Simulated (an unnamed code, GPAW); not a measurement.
This is a calculation of MnIr for the unnamed code. Atoms were shifted at random by some hundredths of an Å from the given cell, which wasn't relaxed again for these runs.

Contents of input.yaml:

```yaml
crystal:
  lattice:
    - [2.7258966415, 0.0, 0.0]
    - [0.0, 2.7258966415, 0.0]
    - [0.0, 0.0, 3.643]
  atoms:
    - { symbol: Ir, position: [-0.014161, 0.013541, -0.001376], spin: 0.6 }
    - { symbol: Mn, position: [0.500349, 0.510401, 0.502387], spin: 4.0 }
kpoints:
  mp_grid: { grid: [10, 10, 7] }
scf:
  occupations: { method: fermi_dirac, width: 0.05 }
hamiltonian:
  xc: pbesol
  pseudopotentials: { kind: all_electron, lapw: { basis_error: 0.001 } }
magnetization:
  spin_polarized: true
output:
  forces: true
  stress: true
  eigenvalues: true
  populations: true
```

Potentials or basis: all-electron LAPW, scalar-relativistic.

The run is started by

```console
$ dft run input.yaml --threads 2 --pin off --max-ram 6144MiB --backend cpu --events-out ev --progress --plain --runs-dir out
```

Question: What does the same run look like in GPAW 26.7.0 (ASE script)? Potentials or basis there: PAW data sets generated for this functional, cutoff 600 eV.

Answer: As run (cutoffs and basis follow the program's own potentials, and thresholds, step limits or extra output files can differ):

Contents of run.py:

```python
from ase import Atoms
from ase.dft.bandgap import bandgap
from ase.io import write
from ase.units import GPa
from gpaw import GPAW, PW, setup_paths

setup_paths.insert(0, '.')

atoms = Atoms(['Ir', 'Mn'],
              cell=[[2.7258966415, 0.0, 0.0],
                    [0.0, 2.7258966415, 0.0],
                    [0.0, 0.0, 3.643]],
              scaled_positions=[[-0.014161, 0.013541, -0.001376],
                                [0.500349, 0.510401, 0.502387]],
              pbc=True)
atoms.set_initial_magnetic_moments([0.6, 4.0])

calc = GPAW(mode=PW(600),
            xc='PBEsol',
            kpts={'size': (10, 10, 7), 'gamma': True},
            occupations={'name': 'fermi-dirac', 'width': 0.05},
            nbands=28,
            convergence={'density': 1e-05, 'energy': 1e-05},
            maxiter=150,
            txt='gpaw.txt')
atoms.calc = calc
energy = atoms.get_potential_energy()
forces = atoms.get_forces()
stress = atoms.get_stress()
calc.write('gs.gpw')
write('result.traj', atoms)
print(f'Energy: {energy:.6f} eV')
print('Forces (eV/A):')
print(forces.round(4))
print('Stress (GPa):', (stress / GPa).round(3))
print('Moments:', calc.get_magnetic_moments().round(3))
print('Fermi level:', round(calc.get_fermi_level(), 4), 'eV')
print(f'Gap: {bandgap(calc)[0]:.4f} eV, direct: {bandgap(calc, direct=True)[0]:.4f} eV')
```

Potentials or basis: PAW data sets generated in the run's folder for this functional, pw.

Launch:

```console
$ gpaw-setup -f PBEsol Ir Mn
$ OMP_NUM_THREADS=1 python run.py
```

Both were run:

|  | unnamed code | GPAW |
| --- | --- | --- |
| Pressure | -20.2 GPa | -20.0 GPa |
| Largest force | 0.179 eV/Å | 0.181 eV/Å |
| Net moment | 1.55 μB per cell | 1.52 μB per cell |

Where the unnamed code's input types no cutoff or centring, it takes its own default and a Γ-centred mesh.

The magnetic state is the one that the start led to; the real crystal's order can differ.

The cell lies far from this level's equilibrium.

Pressure is positive in compression.

Wall times with 2 atoms in the input: PBEsol single point in the unnamed code, 15 min on 2 threads of AMD EPYC (Zen 3). Time covers all that its run computed. The hosts were shared, and the unnamed code was a development build.
